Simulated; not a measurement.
LiC: moving C off its site

LiC, Immm, a = 3.573 Å, b = 4.805 Å, c = 5.305 Å. The structure is a COD entry; whether it is the stable form wasn't checked. The program: PBEsol, PAW, 420 eV, Γ-centred 8×8×8 mesh on 4 atoms, Gaussian smearing 0.05 eV; no spin polarisation.

```xyz
4
Lattice="-1.7865 2.4027 2.6525 1.7865 -2.4027 2.6525 1.7865 2.4027 -2.6525" Properties=species:S:1:pos:R:3 pbc="T T T"
Li    0.0000    2.4027    1.2655
Li    1.7865    0.0000    1.3870
C     0.0000    0.6284    0.0000
C     0.0000    4.1770    0.0000
```

Atom 3 (C) moves by x along the unit vector (0.000, 0.000, 1.000), with its periodic images; all else is held. y is the free energy of the cell over the start, F the force along the path summed over the moved atoms. Symmetry makes y even in x.

| x (Å) | y (meV) | F (eV/Å) |
| --- | --- | --- |
| -0.200 | ? | ? |
| -0.120 | 22.9 | 0.40 |
| -0.040 | 2.4 | 0.12 |
| 0.000 | 0.0 | 0.00 |
| 0.060 | 5.5 | -0.19 |
| 0.080 | 9.9 | -0.25 |
| 0.100 | 15.6 | -0.32 |
| 0.140 | 31.7 | -0.49 |
| 0.160 | 42.3 | -0.58 |
| 0.180 | 54.8 | -0.68 |

**Question.** Fit y = c2 x² + c4 x⁴ to the energies of the other rows, give the force constant, and predict energy and force of the missing row.

**Answer.** Least squares on the rows shown. y = 1506 x² + 5718 x⁴. The force constant is 2 c2 = 3.01 eV/Å² (for all images moving together, not for a lone atom). The force −dy/dx at the missing row is 0.79 eV/Å (computed 0.78). At x = -0.200 the fit asked for gives 69.4 meV. The run gave 69.4 meV, the same to the digits shown.

Cost: 10 runs of about 1.1 core-minutes in all, on Arm Neoverse V1 (shared hosts).